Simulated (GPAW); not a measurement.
Here is a GPAW 26.7.0 calculation.

run.py

```python
from ase.dft.bandgap import bandgap
from ase.io import read, write
from ase.units import Bohr, GPa
from gpaw import GPAW, PW
from gpaw.elf import elf_from_dft_calculation

atoms = read('HfRu.xyz')

calc = GPAW(mode=PW(600),
            xc='MGGA_X_R2SCAN+MGGA_C_R2SCAN',
            kpts={'size': (8, 8, 8), 'gamma': True},
            occupations={'name': 'methfessel-paxton', 'width': 0.2, 'order': 1},
            nbands=27,
            convergence={'density': 1e-05, 'energy': 1e-05},
            maxiter=150,
            txt='gpaw.txt')
atoms.calc = calc
energy = atoms.get_potential_energy()
forces = atoms.get_forces()
stress = atoms.get_stress()
calc.write('gs.gpw')
write('result.traj', atoms)
print(f'Energy: {energy:.6f} eV')
print('Forces (eV/A):')
print(forces.round(4))
print('Stress (GPa):', (stress / GPa).round(3))
print('Fermi level:', round(calc.get_fermi_level(), 4), 'eV')
print(f'Gap: {bandgap(calc)[0]:.4f} eV, direct: {bandgap(calc, direct=True)[0]:.4f} eV')

# fields on the real-space grid
write('density.cube', atoms, data=calc.get_pseudo_density() * Bohr**3)
write('potential.cube', atoms, data=calc.get_electrostatic_potential())
write('elf.cube', atoms, data=elf_from_dft_calculation(calc).data)

path = atoms.cell.bandpath('GXMGRX,MR', npoints=80, eps=1e-4)
bs_calc = calc.fixed_density(kpts=path, symmetry='off', nbands=39,
                             convergence={'bands': 'CBM+6.0', 'eigenstates': 1e-6}, txt='bands.txt')
bs = bs_calc.band_structure()
bs.write('bs.json')
print(f'Gap on the path: {bandgap(bs_calc)[0]:.4f} eV')
```

File HfRu.xyz:

```xyz
2
Lattice="3.2330000000 0.0000000000 0.0000000000 0.0000000000 3.2330000000 0.0000000000 0.0000000000 0.0000000000 3.2330000000" Properties=species:S:1:pos:R:3 pbc="T T T"
Hf     0.0000000000      0.0000000000      0.0000000000
Ru     1.6165000000      1.6165000000      1.6165000000
```

Potentials or basis: GPAW PAW data sets (gpaw-data 1.2.1), pw.

Run with:

```bash
$ OMP_NUM_THREADS=1 python run.py
```

(1) Estimate the pressure.

(2) Predict the band gap along the path.

## Answers

(1) 0.2 GPa.

(2) none (metal or under the smearing width).

Caveat: this smearing can pin the Fermi level at a band edge; the PAW data sets were made with another functional, which shifts forces and pressure a little; spin-orbit coupling is left out, which moves the levels of the heavy elements.

The r2SCAN band structure behind this (2 atoms in its input) needed 57 s of wall time on one thread of Intel Xeon Platinum 8375C (Ice Lake). The host was shared with other jobs.
